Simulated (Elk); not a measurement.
# AgI (F-43m) in Elk: further runs

The runs below take AgI through bands dos, with PBE.

Program: Elk 11.2.3 (patched build). These are calculated values, not measurements. Logs are shortened: lines on timing, memory, paths and dates and some standing lists are left out, and cuts for length are marked.

## Step 1: Starting point

It takes space group F-43m (No. 216, cubic). Conventional cell: a = 6.473 Å, b = 6.473 Å, c = 6.473 Å, α = 90.00°, β = 90.00°, γ = 90.00°. I (site symmetry -43m) has 4 Ag at 2.80 Å as nearest neighbours. Around Ag (site symmetry -43m) lie 4 I at 2.80 Å.


## Step 2: Bands dos, PBE

File elk.in:

```
tasks
  0
  21
  10

xctype
  20

rgkmax
  10.0

gmaxvr
  20.0

lmaxapw
  10

lmaxo
  8

nrmtscf
  1.5

nxlo
  2

lorbcnd
  .true.

nempty
  8

epspot
  1e-06

epsengy
  1e-05

maxscl
  120

stype
  3

swidth
  0.001837466

wplot
  200 100 1
  -0.6 0.5

plot1d
  10 80
  0.0 0.0 0.0
  0.5 0.0 0.5
  0.5 0.25 0.75
  0.375 0.375 0.75
  0.0 0.0 0.0
  0.5 0.5 0.5
  0.625 0.25 0.625
  0.5 0.25 0.75
  0.5 0.5 0.5
  0.375 0.375 0.75

sppath
  './'

avec
  0.00000000000 6.11609860235 6.11609860235
  6.11609860235 0.00000000000 6.11609860235
  6.11609860235 6.11609860235 0.00000000000

atoms
  2
  'I.in'
  1
  0.7500000000 0.7500000000 0.7500000000   0.000 0.000 0.000
  'Ag.in'
  1
  0.0000000000 0.0000000000 0.0000000000   0.000 0.000 0.000

ngridk
  7 7 7
```

File I.in:

```
 'I'                                        : spsymb
 'iodine'                                   : spname
  -53.0000                                  : spzn
   231332.6972                              : spmass
  0.274721E-06    2.4800    38.8784    600    : rminsp, rmt, rmaxsp, nrmt
  17                                        : nstsp
   1   0   1   2.00000  T                   : nsp, lsp, ksp, occsp, spcore
   2   0   1   2.00000  T
   2   1   1   2.00000  T
   2   1   2   4.00000  T
   3   0   1   2.00000  T
   3   1   1   2.00000  T
   3   1   2   4.00000  T
   3   2   2   4.00000  T
   3   2   3   6.00000  T
   4   0   1   2.00000  T
   4   1   1   2.00000  T
   4   1   2   4.00000  T
   4   2   2   4.00000  F
   4   2   3   6.00000  F
   5   0   1   2.00000  F
   5   1   1   2.00000  F
   5   1   2   3.00000  F
   1                                        : apword
    0.1500   0  F                           : apwe0, apwdm, apwve
   0                                        : nlx
   5                                        : nlorb
   0   2                                    : lorbl, lorbord
    0.1500   0  F                           : lorbe0, lorbdm, lorbve
    0.1500   1  F
   1   2                                    : lorbl, lorbord
    0.1500   0  F                           : lorbe0, lorbdm, lorbve
    0.1500   1  F
   2   2                                    : lorbl, lorbord
    0.1500   0  F                           : lorbe0, lorbdm, lorbve
    0.1500   1  F
   2   2                                    : lorbl, lorbord
    0.1500   0  F                           : lorbe0, lorbdm, lorbve
   -1.8184   0  T
   0   2                                    : lorbl, lorbord
    0.1500   0  F                           : lorbe0, lorbdm, lorbve
   -0.6456   0  T
```

File Ag.in:

```
 'Ag'                                       : spsymb
 'silver'                                   : spname
  -47.0000                                  : spzn
   196631.6998                              : spmass
  0.291730E-06    2.4800    45.2731    600    : rminsp, rmt, rmaxsp, nrmt
  15                                        : nstsp
   1   0   1   2.00000  T                   : nsp, lsp, ksp, occsp, spcore
   2   0   1   2.00000  T
   2   1   1   2.00000  T
   2   1   2   4.00000  T
   3   0   1   2.00000  T
   3   1   1   2.00000  T
   3   1   2   4.00000  T
   3   2   2   4.00000  T
   3   2   3   6.00000  T
   4   0   1   2.00000  F
   4   1   1   2.00000  F
   4   1   2   4.00000  F
   4   2   2   4.00000  F
   4   2   3   6.00000  F
   5   0   1   1.00000  F
   1                                        : apword
    0.1500   0  F                           : apwe0, apwdm, apwve
   0                                        : nlx
   6                                        : nlorb
   0   2                                    : lorbl, lorbord
    0.1500   0  F                           : lorbe0, lorbdm, lorbve
    0.1500   1  F
   1   2                                    : lorbl, lorbord
    0.1500   0  F                           : lorbe0, lorbdm, lorbve
    0.1500   1  F
   2   2                                    : lorbl, lorbord
    0.1500   0  F                           : lorbe0, lorbdm, lorbve
    0.1500   1  F
   0   2                                    : lorbl, lorbord
    0.1500   0  F                           : lorbe0, lorbdm, lorbve
   -3.4920   0  T
   1   2                                    : lorbl, lorbord
    0.1500   0  F                           : lorbe0, lorbdm, lorbve
   -2.0961   0  T
   2   2                                    : lorbl, lorbord
    0.1500   0  F                           : lorbe0, lorbdm, lorbve
   -0.2735   0  T
```

Potentials or basis: APW+lo converged.

The run is started by

```bash
OMP_NUM_THREADS=2 elk
```

INFO.OUT:

```text
┌─────────────────────────┐
│ Elk code version 11.2.3 │
└─────────────────────────┘

All units are atomic (Hartree, Bohr, etc.)

┌─────────────────────────────────────────────────┐
│ Ground-state run starting from atomic densities │
└─────────────────────────────────────────────────┘

Lattice vectors :
   0.000000000       6.116098602       6.116098602
   6.116098602       0.000000000       6.116098602
   6.116098602       6.116098602       0.000000000

Reciprocal lattice vectors :
 -0.5136595823      0.5136595823      0.5136595823
  0.5136595823     -0.5136595823      0.5136595823
  0.5136595823      0.5136595823     -0.5136595823

Unit cell volume      :    457.5656677
Brillouin zone volume :   0.5421084468

Muffin-tin inner radius fraction :   0.1000000000E-01

Nuclei treated as point charges

Species : 1 (I)
 parameters loaded from : I.in
 name : iodine
 nuclear charge    :   -53.00000000
 electronic charge :    53.00000000
 atomic mass :    231332.6972
 muffin-tin radius :    2.480000000
 number of radial points in muffin-tin :    897
 inner part over the whole radius :   0.9867863501E-02
 number on inner part of muffin-tin    :    645
 approximate nuclear radius :   0.9002358621E-04
 number of mesh points to nuclear radius :    339
 atomic positions (lattice), magnetic fields (Cartesian) :
  1 :   0.00000000  0.00000000  0.00000000    0.00000000  0.00000000  0.00000000

Species : 2 (Ag)
 parameters loaded from : Ag.in
 name : silver
 nuclear charge    :   -47.00000000
 electronic charge :    47.00000000
 atomic mass :    196631.6998
 muffin-tin radius :    2.480000000
 number of radial points in muffin-tin :    897
 inner part over the whole radius :   0.9854405196E-02
 number on inner part of muffin-tin    :    644
 approximate nuclear radius :   0.8648227117E-04
 number of mesh points to nuclear radius :    335
 atomic positions (lattice), magnetic fields (Cartesian) :
  1 :   0.25000000  0.25000000  0.25000000    0.00000000  0.00000000  0.00000000

Total number of atoms per unit cell :    2
Total muffin-tin volume :    127.7831670
 ratio of muffin-tin to unit cell volume :   0.2792673838

Spin treatment :
 spin-unpolarised

Number of Bravais lattice symmetries :   48
Number of crystal symmetries         :   24
Crystal has no inversion symmetry
Complex Hermitian eigensolver will be used

k-point grid :      7     7     7
k-point offset :    0.000000000       0.000000000       0.000000000
k-point set is reduced with full crystal symmetry group
Total number of k-points :       30

Muffin-tin radius times maximum |G+k| :    10.00000000
 using average radius
Maximum |G+k| for APW functions       :    4.032258065
Maximum (1/2)|G+k|²                   :    8.129552549
Maximum |G| for potential and density :    20.00000000
Constant for pseudocharge density :   12
 order of it for each species :   19  19
 order of it for pair densities of each species (exact exchange by exxq0 0: 21) :   19  19
Radial integration step length :    1

G-vector grid sizes :     56    56    56
Number of G-vectors :    62079

Maximum angular momentum used for
 APW functions            :   10
 outer part of muffin-tin :    8
 inner part of muffin-tin :    2

Total nuclear charge    :   -100.0000000
Total core charge       :    64.00000000
Total valence charge    :    36.00000000
Total excess charge     :    0.000000000
Total electronic charge :    100.0000000

Effective Wigner radius, rₛ :    1.029883912

Number of empty states         :     16
Total number of valence states :     35
Total number of core states    :     64

Conduction state local-orbitals added automatically
Third-order local-orbitals added for an l without core states : F
Total number of local-orbitals :    227

Exchange-correlation functional :     20     0     0
 Perdew-Burke-Ernzerhof, Phys. Rev. Lett. 77, 3865 (1996)
 gradient requirement :    1
 generalised gradient approximation (GGA)

Smearing type :    3
[... 16 lines left out ...]

Energies :
 Fermi                       :     0.30389608119058E-01
 sum of occupied eigenvalues :     -7537.4804150341
 electron kinetic            :      13106.893775623
 core electron kinetic       :      12723.211195519
 Coulomb                     :     -25212.799027438
 Coulomb potential           :     -20207.122329186
 nuclear-nuclear             :     -1103.7298712044
 electron-nuclear            :     -28030.379360942
 Madelung                    :     -15109.237862845
 xc potential                :     -437.25186147107
 exchange                    :     -325.65833687347
 correlation                 :     -5.3735679721347
 electron entropic           :    -0.56419037734514E-08
 total energy                :     -12436.937156666

Density of states at Fermi energy :   0.1298225618E-03
 (states/Hartree/unit cell)

Estimated indirect band gap :   0.4217367356E-01
 from k-point 1 to k-point 1
Estimated direct band gap   :   0.4217367356E-01
 at k-point 1

Charges :
 core                        :    64.00000000
 valence                     :    36.00000000
 interstitial                :    3.873026910
 muffin-tins (core leakage)
  species : 1 (I)
   atom 1                    :    50.56779281     (  0.4102352883E-03)
  species : 2 (Ag)
   atom 1                    :    45.55918028     ( -0.1137115063E-05)
 total in muffin-tins        :    96.12697309
 total calculated charge     :    99.99965589
 total charge                :    100.0000000
 error                       :   0.3441125167E-03

┌─────────────────┐
│ Loop number : 2 │
└─────────────────┘

Energies :
 Fermi                       :     0.31184312068456E-01
 sum of occupied eigenvalues :     -7537.4294162977
 electron kinetic            :      13106.903908380
 core electron kinetic       :      12723.168448466
 Coulomb                     :     -25212.857534876
 Coulomb potential           :     -20207.050696671
 nuclear-nuclear             :     -1103.7298712044
 electron-nuclear            :     -28030.563822250
 Madelung                    :     -15109.332186540
 xc potential                :     -437.28262800661
 exchange                    :     -325.66298981451
 correlation                 :     -5.3736302463173
 electron entropic           :    -0.53223107769391E-08
 total energy                :     -12436.990246562

Density of states at Fermi energy :   0.1218696081E-03
 (states/Hartree/unit cell)

Estimated indirect band gap :   0.4240620124E-01
 from k-point 1 to k-point 1
Estimated direct band gap   :   0.4240620124E-01
 at k-point 1

Charges :
 core                        :    64.00000000
 valence                     :    36.00000000
 interstitial                :    3.870393529
 muffin-tins (core leakage)
  species : 1 (I)
   atom 1                    :    50.56749459     (  0.4101766821E-03)
  species : 2 (Ag)
   atom 1                    :    45.56211188     ( -0.1137116680E-05)
 total in muffin-tins        :    96.12960647
 total calculated charge     :    99.99965589
 total charge                :    100.0000000
 error                       :   0.3441111388E-03

RMS change in Kohn-Sham potential (target) :   0.9468446910E-01 (  0.1000000000E-05)
Absolute change in total energy (target)   :   0.5308989597E-01 (  0.1000000000E-04)

[... 13 loops left out; their totals and residuals stand in TOTENERGY.OUT and RMSDVS.OUT ...]

┌──────────────────┐
│ Loop number : 16 │
└──────────────────┘

Energies :
 Fermi                       :     0.14191961856031
 sum of occupied eigenvalues :     -7526.8472399303
 electron kinetic            :      13108.865315875
 core electron kinetic       :      12722.548672068
 Coulomb                     :     -25214.073693089
 Coulomb potential           :     -20203.502791251
 nuclear-nuclear             :     -1103.7298712044
 electron-nuclear            :     -28035.972048809
 Madelung                    :     -15112.322297464
 xc potential                :     -432.20976455400
 exchange                    :     -325.81157214751
 correlation                 :     -5.3754524604996
 electron entropic           :    -0.10002643849584E-08
 total energy                :     -12436.395401824

Density of states at Fermi energy :   0.2006506290E-04
 (states/Hartree/unit cell)

Estimated indirect band gap :   0.4910244896E-01
 from k-point 1 to k-point 1
Estimated direct band gap   :   0.4910244896E-01
 at k-point 1

Charges :
 core                        :    64.00000000
 valence                     :    36.00000000
 interstitial                :    3.748661158
 muffin-tins (core leakage)
  species : 1 (I)
   atom 1                    :    50.58374541     (  0.4058515014E-03)
  species : 2 (Ag)
   atom 1                    :    45.66759343     ( -0.1137161586E-05)
 total in muffin-tins        :    96.25133884
 total calculated charge     :    99.99965040
 total charge                :    100.0000000
 error                       :   0.3495972939E-03

RMS change in Kohn-Sham potential (target) :   0.1366222009E-07 (  0.1000000000E-05)
Absolute change in total energy (target)   :   0.5159285138E-05 (  0.1000000000E-04)

Convergence targets achieved

┌──────────────────┐
│ Loop number : 17 │
└──────────────────┘

Energies :
 Fermi                       :     0.14191962152614
 sum of occupied eigenvalues :     -7526.8472398299
 electron kinetic            :      13108.865315999
 core electron kinetic       :      12722.548671960
 Coulomb                     :     -25214.073693313
 Coulomb potential           :     -20203.502791364
 nuclear-nuclear             :     -1103.7298712044
 electron-nuclear            :     -28035.972049148
 Madelung                    :     -15112.322297631
 xc potential                :     -432.20976446485
 exchange                    :     -325.81157214980
 correlation                 :     -5.3754524606880
 electron entropic           :    -0.10002647595038E-08
 total energy                :     -12436.395401926

Density of states at Fermi energy :   0.2006507095E-04
 (states/Hartree/unit cell)

Estimated indirect band gap :   0.4910244749E-01
 from k-point 1 to k-point 1
Estimated direct band gap   :   0.4910244749E-01
 at k-point 1

Charges :
 core                        :    64.00000000
 valence                     :    36.00000000
 interstitial                :    3.748661161
 muffin-tins (core leakage)
  species : 1 (I)
   atom 1                    :    50.58374541     (  0.4058515014E-03)
  species : 2 (Ag)
   atom 1                    :    45.66759343     ( -0.1137161238E-05)
 total in muffin-tins        :    96.25133884
 total calculated charge     :    99.99965040
 total charge                :    100.0000000
 error                       :   0.3495972907E-03

┌──────────────────────────────┐
│ Self-consistent loop stopped │
└──────────────────────────────┘

Warning : core states of species 1 leak from the muffin-tin :   0.4058515014E-03

Wrote STATE.OUT
```

Wall time 2.6 min (2 threads of Arm Neoverse V1, shared host); peak memory 0.24 GiB.

Results:

* Free energy: -338411.5588 eV
* Band gap on the k mesh: 1.34 eV, direct
* Band gap along the path: 1.34 eV, direct

Levels at the corners of the path, in eV from the valence-band top:
```tsv
point	band 15	band 16	band 17	band 18	band 19	band 20	band 21	band 22
Γ	-3.11	0.00	0.00	0.00	1.34	5.75	5.75	5.75
X	-2.99	-2.64	-1.82	-1.82	3.59	3.84	8.53	9.69
W	-2.89	-2.79	-2.19	-1.66	4.78	5.22	6.40	7.08
K	-3.08	-2.83	-2.04	-1.45	3.93	5.01	7.70	8.07
Γ	-3.11	0.00	0.00	0.00	1.34	5.75	5.75	5.75
L	-3.08	-2.96	-0.74	-0.74	2.75	6.24	6.24	7.24
U	-3.08	-2.83	-2.04	-1.45	3.93	5.01	7.70	8.07
W	-2.89	-2.79	-2.19	-1.66	4.78	5.22	6.40	7.08
L	-3.08	-2.96	-0.74	-0.74	2.75	6.24	6.24	7.24
K	-3.08	-2.83	-2.04	-1.45	3.93	5.01	7.70	8.07
```

States per cell in windows of 1 eV (zero at the valence-band top; states under -8 eV left out):
```csv
from (eV),total,Ag2_d,I1_p,Ag2_s,Ag2_p,I1_d,I1_s
-8.0,0.00,0.00,0.00,0.00,0.00,0.00,0.00
-7.0,0.00,0.00,0.00,0.00,0.00,0.00,0.00
-6.0,0.00,0.00,0.00,0.00,0.00,0.00,0.00
-5.0,3.90,1.68,0.96,0.12,0.03,0.01,0.00
-4.0,5.15,3.78,0.50,0.05,0.02,0.02,0.00
-3.0,2.87,2.19,0.19,0.05,0.02,0.01,0.03
-2.0,2.58,0.99,0.76,0.03,0.08,0.01,0.01
-1.0,1.50,0.52,0.56,0.01,0.04,0.00,0.00
0.0,0.00,0.00,0.00,0.00,0.00,0.00,0.00
1.0,0.01,0.00,0.00,0.00,0.00,0.00,0.00
2.0,0.23,0.00,0.03,0.05,0.00,0.00,0.02
3.0,1.36,0.03,0.16,0.29,0.04,0.05,0.07
4.0,0.99,0.04,0.10,0.14,0.05,0.06,0.02
5.0,1.44,0.05,0.12,0.06,0.13,0.11,0.01
6.0,2.35,0.07,0.19,0.03,0.27,0.20,0.02
7.0,1.29,0.04,0.15,0.01,0.13,0.11,0.01
```

Caveat: spin-orbit coupling is left out, which moves the levels of the heavy elements; some core charge leaks from the spheres. Expect the measured gap to be larger: semilocal functionals such as PBE lack the derivative discontinuity.

(Part 1 of 2 ends here.)
